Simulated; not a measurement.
Crystal: EuO.

```
Eu O
1.0
     0.00000    2.57195    2.57195
     2.57195    0.00000    2.57195
     2.57195    2.57195    0.00000
Eu O
1 1
Cartesian
  0.0000 0.0000 0.0000
  2.5720 2.5720 2.5720
```

| Quantity | Value |
| --- | --- |
| Program | unnamed code |
| Task | relaxation of cell and atoms |
| Functional | PBEsol |
| Potentials or basis | built-in PAW |
| Cutoff | 420 eV (not typed: the program's choice for these potentials) |
| k mesh | 9 × 9 × 9 |
| Occupations | fermi-dirac, width 0.05 eV |
| Spin | collinear spin, ferromagnetic start |
| Starting moments | [7.0, 0.0] μB |

At the start: volume 17.01 Å³/atom.

Problem. Where does the relaxation end?

Solution. It ends after 8 steps and the volume is 15.30 Å³/atom (-10.1 %); space group Fm-3m (No. 225, to 0.05 Å); moment 6.88 μB per cell.

Step by step:
```tsv
step	energy change (eV)	largest force (eV/Å)	volume (Å³)
1	0.0000	0.0000	34.03
2	-0.0944	0.0000	29.29
3	-0.1122	0.0000	30.95
4	-0.1138	0.0000	30.71
5	-0.1139	0.0000	30.69
6	-0.1075	0.0000	30.69
7	-0.1079	0.0000	30.59
8	-0.1075	0.0000	30.59
```

Final structure:
```
Eu O
1.0
     0.00000    2.48234    2.48234
     2.48234    0.00000    2.48234
     2.48234    2.48234    0.00000
Eu O
1 1
Direct
  0.00000 0.00000 0.00000
  0.50000 0.50000 0.50000
```

Caveat: the plane-wave basis is chosen anew once the cell has moved, so the energies of steps on either side of that aren't comparable; the pressure holds a Pulay correction of +0.5 GPa for the finite cutoff; the volume moved by -10 % from the deposited cell, more than functionals usually miss; a cell with one magnetic atom can't hold antiferromagnetic order, which such compounds often take; without U or exact exchange the f levels are misplaced, which can close gaps and shift moments and volumes; the PAW data sets come from PBE, with cores solved anew for the run's functional, which leaves a small shift of forces and pressure.

The PBEsol cell relaxation behind this (2 atoms in its input) took 13 s on 2 threads of Arm Neoverse V1, with a peak memory of 0.34 GiB. Command: `dft run input.yaml --threads 2 --pin off --max-ram 5632MiB --backend cpu --events-out ev --progress --plain --runs-dir out`. The host was shared, so the time is rough. The program was a development build.
